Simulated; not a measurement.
# Si: the effect of functional

The system is Si.

```
CELL_PARAMETERS angstrom
-3.34747 3.34747 1.93512
3.34747 -3.34747 1.93512
3.34747 3.34747 -1.93512
ATOMIC_POSITIONS crystal
Si 0.82120 0.17880 0.00000
Si 0.17880 0.82120 0.00000
Si 0.82120 0.82120 0.64240
Si 0.17880 0.17880 0.35760
```

This isn't the form of Si at room conditions, which is diamond.

The cell isn't the ideal one: volume scaled by 1.02.

Alike in all runs:

| Quantity | Value |
| --- | --- |
| Program | unnamed code |
| Task | single point |
| Potentials or basis | built-in PAW |
| k mesh | 8 × 8 × 8 |
| Occupations | fermi-dirac, width 0.05 eV |
| Spin | no spin polarisation |

```csv
functional,cutoff,gap on the mesh (eV),pressure (GPa),largest force (eV/Å)
LDA,420 eV (not typed: the program's choice for these potentials),0.15,-3.4,0.05
PBEsol,420 eV (not typed: the program's choice for these potentials),0.16,-1.9,0.04
r2SCAN,500 eV (not typed: the program's choice for these potentials),?,?,?
```

Problem. What does the run with functional r2SCAN give?

Solution. gap on the mesh 0.47 eV; pressure -1.6 GPa; largest force 0.03 eV/Å.

Caveats: the PAW data sets come from PBE, with cores solved anew for the run's functional, which leaves a small shift of forces and pressure.

A k mesh can miss the band edges.

Wall times with 4 atoms in the input: PBEsol single point, 2.5 s; LDA single point, 3.2 s; r2SCAN single point, 7.1 s. They ran on one thread of Intel Xeon at 2.3 GHz. The times give a sense of scale, and aren't a controlled comparison. The hosts were shared with other jobs. The program was a development build.
